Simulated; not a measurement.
Runs of the program on EuCo2P2. The structure is tetragonal, space group I4/mmm (No. 139). The conventional cell has a = 3.782 Å, b = 3.782 Å, c = 10.870 Å, α = 90.00°, β = 90.00°, γ = 90.00°. Eu (site symmetry 4/mmm) is surrounded by 8 P at 3.12 Å and 8 Co at 3.31 Å. Co (site symmetry -4m2) has 4 P at 2.19 Å as nearest neighbours. P (site symmetry 4mm) has 4 Co at 2.19 Å as nearest neighbours. The cell is a database's computed one.

| task | level | cell | smearing | points for each segment of the path | gap on the mesh (eV) | pressure (GPa) | moment (μB) | relaxed volume (Å³/atom) | largest force (eV/Å) |
| --- | --- | --- | --- | --- | --- | --- | --- | --- | --- |
| relaxation of cell and atoms | RPBE | relaxed | fermi-dirac 0.05 eV | - | - | 0.0 | 7.72 | 16.04 | - |
| single point | PBE | as given | gaussian 0.015 eV | - | none | (a) | (c) | - | 0.63 |
| band structure | revPBE | as given | fermi-dirac 0.05 eV | 14 | none | 3.8 | 7.84 | - | 0.71 |
| relaxation of cell and atoms | BLYP+D4 | relaxed | fermi-dirac 0.05 eV | - | - | 0.0 | (b) | 15.43 | - |

Alike in all rows: potentials or basis built-in PAW; spin collinear, ferromagnetic start; k mesh 10 × 10 × 10; cutoff (eV) 420.

Problem. Estimate the missing entries.

Solution. (a) 1.3; (b) 7.43; (c) 7.78.

Caveats: spin-orbit coupling is left out, which moves the levels of the heavy elements; without U or exact exchange the f levels are misplaced, which can close gaps and shift moments and volumes; the PAW data sets come from PBE, with cores solved anew for the run's functional, which leaves a small shift of forces and pressure (some runs); the plane-wave basis is chosen anew once the cell has moved, so the energies of steps on either side of that aren't comparable (some runs).

A k mesh can miss the band edges, and the runs leave out spin-orbit coupling on Eu.

A gap of «none» marks a metal or a gap under the smearing width.

Wall time of the runs with 5 atoms in the input: PBE single point, 26 s; revPBE band structure, 38 s; BLYP+D4 cell relaxation, 99 s; RPBE cell relaxation, 2.1 min. They ran on 2 threads of AMD EPYC 9R14 (Zen 4) or Intel Xeon Platinum 8488C (Sapphire Rapids). Launch command: `dft run input.yaml --threads 2 --pin off --max-ram 5632MiB --backend cpu --events-out ev --progress --plain --runs-dir out`. Each time covers all that its run computed. The hosts were shared, and the program was a development build.
